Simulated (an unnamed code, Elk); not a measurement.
**Tl: Fourier components of the all-electron density**

```
CELL_PARAMETERS angstrom
-1.94100 1.94100 1.94100
1.94100 -1.94100 1.94100
1.94100 1.94100 -1.94100
ATOMIC_POSITIONS crystal
Tl 0.00000 0.00000 0.00000
```

The cell is COD entry 9008555, as deposited and not checked against the literature; nothing was relaxed.

Spin–orbit coupling is left out, though it moves levels of the heavy atoms by tenths of an eV or more.

Computed with DFT, PBE, all-electron APW+lo, Dirac cores, scalar-relativistic bands (Elk 11.2.3 with local patches).

Settings: a Γ-centred 10×10×10 k mesh, Fermi–Dirac smearing of 0.0272 eV, R·Kmax = 8 on the mean sphere radius, lmax = 10, no spin polarisation; the unnamed code's LAPW agrees with Elk's plain run of this crystal in finding no gap (where the two part, Elk's levels and gaps are left out).

|F| is in electrons for the cell listed above (1 atom), for atoms at rest (no thermal factor, no anomalous dispersion); h k l refer to that cell's reciprocal vectors, one member of each set of equal d and |F|.

| h k l | count | d (Å) | sin θ/λ (1/Å) | F modulus (e) |
| --- | --- | --- | --- | --- |
| 1 0 -1 | 12 | 2.7450 | 0.182 | 70.21 |
| 1 -1 -1 | 6 | 1.9410 | 0.258 | 64.13 |
| 0 2 -1 | 24 | 1.5848 | 0.315 | 59.79 |
| 2 0 0 | 12 | 1.3725 | 0.364 | ? |
| 2 -1 1 | 24 | 1.2276 | 0.407 | 53.59 |
| 1 -3 1 | 8 | 1.1206 | 0.446 | 51.25 |
| 0 1 -3 | 48 | 1.0375 | 0.482 | 49.23 |
| 2 -2 2 | 6 | 0.9705 | 0.515 | 47.47 |
| 1 3 -2 | 24 | 0.9150 | 0.546 | 45.91 |
| 3 -3 0 | 12 | 0.9150 | 0.546 | 45.91 |
| 3 -1 -3 | 24 | 0.8680 | 0.576 | 44.50 |
| 1 2 1 | 24 | 0.8276 | 0.604 | ? |
| 2 0 -4 | 24 | 0.7924 | 0.631 | 42.08 |
| 0 1 -4 | 72 | 0.7613 | 0.657 | 41.01 |
| 3 2 -4 | 48 | 0.7088 | 0.705 | ? |
| 4 0 0 | 12 | 0.6862 | 0.729 | 38.24 |
| 4 -4 1 | 24 | 0.6658 | 0.751 | 37.42 |
| 2 -5 1 | 24 | 0.6658 | 0.751 | 37.42 |
| 1 3 1 | 24 | 0.6470 | 0.773 | 36.66 |
| 3 -3 3 | 6 | 0.6470 | 0.773 | 36.66 |

**Question.** Fill in the row 2 0 0.

**Answer.** |F| = 56.38 e.

**Question.** Fill in the row 1 2 1.

**Answer.** |F| = 43.24 e.

**Question.** Fill in the row 3 2 -4.

**Answer.** |F| = 39.10 e.

**Question.** What is F(000)?

**Answer.** The number of electrons in the cell, 81.

Wall time: unnamed code, 12 s on one thread (processor not recorded). Time covers all that its run computed. Some hosts were shared, so the times are rough. The unnamed code was a development build.
